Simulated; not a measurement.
Energy landscape near a Ag2F structure

These are results of DFT PBEsol, scalar-relativistic, plane waves, PAW, not measurements.

Cutoff 420 eV; k points 18×18×8 on the computed 3-atom cell (Γ-centred); Gaussian smearing, width 0.10 eV; no spin polarisation.

Reference cell:

```yaml
crystal:
  lattice:
    - [2.97735, 0.00000, 0.00000]
    - [-1.48868, 2.57846, 0.00000]
    - [0.00000, 0.00000, 5.68800]
  atoms:
    - { symbol: Ag, position: [0.66667, 0.33333, 0.30490] }
    - { symbol: Ag, position: [0.33333, 0.66667, 0.69510] }
    - { symbol: F, position: [0.00000, 0.00000, 0.00000] }
```

Each variant moves atoms of this cell by the vectors given, if any (Å), and then applies a symmetric strain (tensor components, Cartesian axes). The reference cell isn't relaxed at this level. Energies are per atom at zero smearing, counted from the lowest variant. Pressure is positive in compression.

1. strain (xx yy zz yz xz xy, %) 1.27 1.27 10.27 0.00 0.00 0.00; moves: Ag1 (0.000, 0.000, -0.184); Ag2 (0.000, 0.000, 0.184)
2. strain (xx yy zz yz xz xy, %) 0.51 0.51 6.51 0.00 0.00 0.00; moves: Ag1 (0.000, 0.000, -0.122); Ag2 (0.000, 0.000, 0.122)
3. strain (xx yy zz yz xz xy, %) 0.55 0.94 -1.24 2.00 0.00 0.00; moves: Ag1 (0.000, -0.033, 0.017); Ag2 (0.000, 0.033, -0.017)
4. strain (xx yy zz yz xz xy, %) -4.23 -4.23 1.77 0.00 0.00 0.00; moves: Ag1 (0.000, 0.000, 0.184); Ag2 (0.000, 0.000, -0.184)

```csv
variant,ΔE (meV/atom),P (GPa),largest force (eV/Å),space group
1,179.5,-6.37,1.08,P-3m1
2,95.2,-5.35,1.13,P-3m1
3,0.0,-0.24,0.19,C2/m
4,218.6,14.61,4.16,P-3m1
```

Spin polarisation was left out, and a magnetic state may lie lower.

Time and hardware: 4 timed runs behind this (PBEsol single point; inputs of 3 atoms) took 28 to 72 s of wall time each, on one thread (processor not recorded). Launch command: `dft run input.yaml --threads 1 --pin off --max-ram 1331MiB --backend cpu --events-out ev --progress --plain --runs-dir out`. The program was a development build.
